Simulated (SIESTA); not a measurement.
Runs of SIESTA 5.4.2 on SnGeN2. The structure is orthorhombic, space group Ima2 (No. 46). Conventional cell: a = 5.703 Å, b = 7.804 Å, c = 5.150 Å, α = 90.00°, β = 90.00°, γ = 90.00°. Sn (site symmetry m) has 3 N at 2.28 to 2.30 Å as nearest neighbours. Ge (site symmetry m) is surrounded by 4 N at 1.84 to 1.92 Å. N (site symmetry 2) has 2 Ge at 1.92 Å as nearest neighbours. N (site symmetry m) has 2 Ge at 1.84 to 1.88 Å as nearest neighbours. The cell comes from a database or a generator and needn't be the stable form of this composition.

```tsv
task	level	potentials or basis	cell	gap on the mesh (eV)	pressure (GPa)	largest force (eV/Å)
band structure	PBE	PseudoDojo 0.4 standard (PBE files), DZP (energy shift 0.003 Ry; two zetas on semicore shells)	as given	0.79	3.9	0.64
single point	PBEsol	PseudoDojo 0.4 standard (PBEsol files), DZP (energy shift 0.003 Ry; two zetas on semicore shells)	atoms moved at random, drawn with an rms of 0.05 Å	0.78	0.5	1.83
single point	PBE	PseudoDojo 0.4 standard (PBE files), DZP (energy shift 0.003 Ry; two zetas on semicore shells)	atoms moved at random, drawn with an rms of 0.05 Å	0.83	5.3	1.91
band structure	PBEsol	PseudoDojo 0.4 standard (PBEsol files), DZP (energy shift 0.003 Ry; two zetas on semicore shells)	as given	0.74	(a)	0.47
single point	PBE	PseudoDojo 0.4 standard (PBE files), DZP (energy shift 0.003 Ry; two zetas on semicore shells)	as given	0.79	3.9	0.64
```

Alike in all rows: no spin polarisation; k mesh 7 × 7 × 7; smearing fermi-dirac 0.05 eV; grid cutoff 800 Ry; energy shift 0.003 Ry.

Task: Estimate the missing entries.

Result: (a) -0.9.

Caveats: spin-orbit coupling is left out, which moves the levels of the heavy elements; the basis of atomic orbitals isn't converged, which shifts pressures, moduli and gaps; an odd mesh through Γ misses points on the zone boundary, where band edges often lie (some runs).

A k mesh can miss the band edges, and the runs leave out spin-orbit coupling on Ge, Sn.

Wall-clock times with 8 atoms in the input: PBE band structure, 5.1 min; PBE single point (2 runs), 5.1 to 5.5 min each; PBEsol single point, 6.4 min; PBEsol band structure, 6.6 min. They ran on one thread of Arm Neoverse V1 or Intel Xeon Platinum 8375C (Ice Lake). Launch command of the longest: `siesta < SnGeN2.fdf > SnGeN2.out 2>&1`. The times give a sense of scale, and aren't a controlled comparison. The hosts were shared with other jobs, which can slow a run.
